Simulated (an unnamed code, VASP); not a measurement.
## CuCl: VASP beside the unnamed code

```xyz
2
Lattice="1.9053 1.1000 3.0543 -1.9053 1.1000 3.0543 0.0000 -2.2000 3.0543" Properties=species:S:1:pos:R:3 pbc="T T T"
Cu    0.0000    0.0000    0.1036
Cl    0.0000    0.0000    6.9244
```

The cell is a database's computed one.

Alike in both runs: task relaxation of cell and atoms; functional PBEsol; k mesh 12 × 12 × 12; occupations gaussian, width 0.02 eV; no spin polarisation.

|  | VASP | unnamed code |
| --- | --- | --- |
| version | VASP 6.6.1 | unnamed code |
| potentials or method | VASP PAW PBE potentials, release 64 (Cu, Cl) | scalar-relativistic, plane waves, PAW |
| plane-wave cutoff (eV) | 600 | 520 |
| valence electrons in the cell | 18 | 26 |

```csv
,VASP,unnamed code,unnamed code less VASP
"gap on the k mesh at the Fermi level, each at its own relaxed structure (eV)",0.55,0.55,+0.007
relaxed volume (Å³/atom),18.60,18.51,-0.094
relaxed cell length with the largest relative difference (Å),3.747,3.738,-0.0087
energy change over the relaxation (meV/atom),-4,-5,-1.1
```

The two sets of potentials don't hold the same shells in valence.

Caveats: the PAW data sets were made with another functional, which shifts forces and pressure a little (VASP). A k mesh can miss the band edges.

Time and hardware:

- unnamed code: 75 s of wall time on 1 thread of an Arm Neoverse V2, started by `dft run input.yaml --threads 1 --pin off --max-ram 2048MiB --backend cpu --events-out ev --progress --plain --runs-dir out`.

Each run was timed once on a shared host, so it is rough. The unnamed code's time covers its whole relaxation, of 5 steps. The unnamed code was a development build.
